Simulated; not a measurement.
## Relaxing HgSe

These are results of DFT PBE, scalar-relativistic, plane waves, PAW, not measurements. Cutoff 420 eV, Γ-centred k mesh, Gaussian smearing, no spin polarisation in the final step.

The start is a database structure of HgSe, space group F-43m (No. 216).

```xyz
2
Lattice="0.0000 3.0360 3.0360 3.0360 0.0000 3.0360 3.0360 3.0360 0.0000" Properties=species:S:1:pos:R:3 pbc="T T T"
Hg    0.0000    0.0000    0.0000
Se    4.5540    4.5540    4.5540
```

Steps on the 6×6×6 mesh (2 atoms). 4 of 4 steps are shown, and the free energy counts from the last. Trial steps that were taken back and renewals of the plane-wave basis can be among the rows.

```json
{"step": "1", "ΔF (meV/atom)": "38.1", "V (Å³/atom)": "27.98", "P (GPa)": "4.95"}
{"step": "2", "ΔF (meV/atom)": "2.7", "V (Å³/atom)": "31.44", "P (GPa)": "-0.94"}
{"step": "3", "ΔF (meV/atom)": "0.4", "V (Å³/atom)": "30.83", "P (GPa)": "-0.17"}
{"step": "4", "ΔF (meV/atom)": "0.0", "V (Å³/atom)": "30.83", "P (GPa)": "-0.19"}
```

A final relaxation ran on a 16×16×16 mesh. The relaxed crystal, F-43m (No. 216):

Space group F-43m (No. 216). a = 6.260 Å, b = 6.260 Å, c = 6.260 Å, α = 90.00°, β = 90.00°, γ = 90.00°
| atom | site | symmetry | x | y | z |
| --- | --- | --- | --- | --- | --- |
| Hg | 4a | -43m | 0.0000 | 0.0000 | 0.0000 |
| Se | 4c | -43m | 0.2500 | 0.2500 | 0.2500 |

For HgSe, the volume per atom is 30.66 Å³, the density is 7.57 g/cm³ and the energy over the elements is -0.22 eV/atom. The gap on the 16×16×16 mesh is 0 eV (a metal).

Formation energies are uncorrected and refer to the elements' standard structures at the same level.

The final run used a 16×16×16 mesh on its 2-atom cell and 0.10 eV smearing. For metals, differences of a few meV/atom aren't resolved. Spin–orbit coupling is left out.

Symmetry constrained the relaxation, so the result can be a saddle point.

The bands only touch here, so at this level the crystal is a zero-gap semiconductor or semimetal, not an ordinary metal; spin–orbit coupling, left out, can open or move such a gap.

Cost: 3 runs of about 1.4 core-minutes in all, on Arm Neoverse V1 (shared hosts).